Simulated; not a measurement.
## YRh under pressure

All numbers below come from an electronic-structure code, DFT PBEsol, scalar-relativistic, plane waves, PAW. Cutoff 420 eV, 12×12×12 k-points (Γ-centred), Fermi-Dirac smearing of 0.15 eV. No spin polarisation. Phonons by linear response, acoustic sum rule imposed.

Equilibrium structure at this level:
```cif
data_structure
_symmetry_space_group_name_H-M 'P 1'
_symmetry_Int_Tables_number 1
_cell_length_a 3.3845
_cell_length_b 3.3845
_cell_length_c 3.3845
_cell_angle_alpha 90.000
_cell_angle_beta 90.000
_cell_angle_gamma 90.000
_cell_volume 38.77
loop_
_atom_site_label
_atom_site_type_symbol
_atom_site_fract_x
_atom_site_fract_y
_atom_site_fract_z
_atom_site_occupancy
Y1 Y 0.50000 0.50000 0.50000 1
Rh1 Rh 0.00000 0.00000 0.00000 1
```

In a metal, frequencies and elastic constants depend on the k mesh and the smearing, soft modes and shear constants most.

The cell is relaxed again at 5 and 15 GPa. How do volume, gap and optical modes at Γ (cm⁻¹, counted from the lowest optical one; a degenerate one stands once) change?

Answers

```
          0 GPa  5 GPa  15 GPa
    V/V0  1.000  0.963   0.905
gap (eV)   0.00   0.00    0.00
  mode 1    145    157     177
```

Timing: 3 timed runs behind this (PBEsol phonon) took 28 to 30 s of wall time each, on one thread of Arm Neoverse V2. Launch command: `dft run input.yaml --threads 1 --pin off --max-ram 3072MiB --backend cpu --events-out ev --progress --plain --runs-dir out`. The hosts were shared, so the times are rough. The program was a development build.
